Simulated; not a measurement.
Crystal: TiRh.

```
Rh Ti
1.0
     3.11520    0.00000    0.00000
     0.00000    3.11520    0.00000
     0.00000    0.00000    3.11520
Rh Ti
1 1
Cartesian
  0.0000 0.0000 0.0000
  1.5576 1.5576 1.5576
```

The cell comes from a database or a generator and needn't be the stable form of this composition.

| Item | Value |
| --- | --- |
| Program | unnamed code |
| Task | relaxation of cell and atoms |
| Functional | PBEsol0 |
| Potentials or basis | built-in PAW |
| Cutoff | 420 eV (not typed: the program's choice for these potentials) |
| k mesh | 5 × 5 × 5 |
| Occupations | fermi-dirac, width 0.05 eV |
| Spin | no spin polarisation |

At the start: volume 15.12 Å³/atom.

How do energy, volume and symmetry change on relaxing?

It ends after 5 steps and the volume is 14.16 Å³/atom (-6.3 %); space group Pm-3m (No. 221, to 0.05 Å).

The path:
```
step  energy change (eV)  largest force (eV/Å)  volume (Å³)
   1              0.0000                0.0000        30.23
   2             -0.0816                0.0000        28.54
   3             -0.0828                0.0000        28.30
   4             -0.0828                0.0000        28.32
   5             -0.0820                0.0000        28.32
```

Final structure:
```yaml
crystal:
  lattice:
    - [3.04818, 0.00000, 0.00000]
    - [0.00000, 3.04818, 0.00000]
    - [0.00000, 0.00000, 3.04818]
  atoms:
    - { symbol: Rh, position: [0.00000, 0.00000, 0.00000] }
    - { symbol: Ti, position: [0.50000, 0.50000, 0.50000] }
```

Caveat: the k mesh is coarse (spacing up to 0.40 Å⁻¹), so the values aren't converged, least of all with exact exchange; the plane-wave basis is chosen anew once the cell has moved, so the energies of steps on either side of that aren't comparable; the PAW data sets come from PBE, with cores solved anew for the run's functional, which leaves a small shift of forces and pressure.

Cost: the PBEsol0 cell relaxation behind this (2 atoms in its input) took 52 s on one NVIDIA H100 GPU, with 2 threads of AMD EPYC 7R13 (Zen 3). The host was shared, so the time is rough. The program was a development build.
